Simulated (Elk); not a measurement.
# DyN: near-edge spectrum at the N K edge

```
Dy N
1.0
     0.00000    2.45250    2.45250
     2.45250    0.00000    2.45250
     2.45250    2.45250    0.00000
Dy N
1 1
Direct
  0.00000 0.00000 0.00000
  0.50000 0.50000 0.50000
```

Atom numbers follow the list: Dy1, N2.

The geometry is COD entry 9008624, unchecked; take it as a test cell.

Where the f shell is localised, expect the real compound to differ from this run without U.

Runs of this kind can end on a higher state of the open shell or of the magnetic order, so this needn't be the ground state of the method.

No spin–orbit coupling, which matters for the heavy atoms here.

Computed with DFT, PBE, all-electron APW+lo, Dirac cores, scalar-relativistic bands (Elk 11.2.3 with local patches).

Numerical set-up: a Γ-centred 10×10×10 k mesh, Fermi–Dirac smearing of 0.272 eV, R·Kmax = 8 on the mean sphere radius, lmax = 10, spin-polarised from start moments Dy1 up, ending with a cell moment of 5.00 μB; no run of a second program bears this one out, and levels, gaps and moments can depend on Elk's basis and start.

The N 1s shell is put among the bands by a local orbital, and Im ε is summed over dipole transitions between independent particles: no core hole and no many-body shifts, Lorentzian width 0.27 eV, then smoothed by a Gaussian of σ = 0.45 eV. The mean is that of the xx, yy and zz components. Energies count from the threshold (the core level to the lowest empty state), 376 eV on the Kohn–Sham scale; measured edges lie higher. Heights depend on the basis, and the smearing of the occupations adds weight just under the threshold. Peak positions grow less certain, by 1 to 2 eV, past some 12 eV over an onset, and fine ripples come from the finite k mesh.

Intensity scaled to 100 at the maximum of the mean:

| E − threshold (eV) | mean |
| --- | --- |
| -1.4 | 4 |
| -0.5 | 8 |
| 0.5 | 22 |
| 1.4 | 25 |
| 2.4 | 29 |
| 3.3 | 40 |
| 4.3 | 53 |
| 5.2 | 74 |
| 6.2 | 82 |
| 7.1 | 64 |
| 8.1 | 55 |
| 9.0 | 63 |
| 10.0 | 95 |
| 10.9 | 90 |
| 11.9 | 72 |
| 12.9 | 53 |
| 13.8 | 30 |
| 14.8 | 27 |
| 15.7 | 31 |
| 16.7 | 33 |
| 17.6 | 15 |

Question: List the distinct peaks of the mean spectrum (prominence of 5 units or more within this range), on the full energy grid.

Answer: 5.9 eV (84), 10.3 eV (100), 16.3 eV (34).

Time and hardware: the Elk run behind this (2 atoms in its input) took 6.8 min of wall time on one thread (processor not recorded).
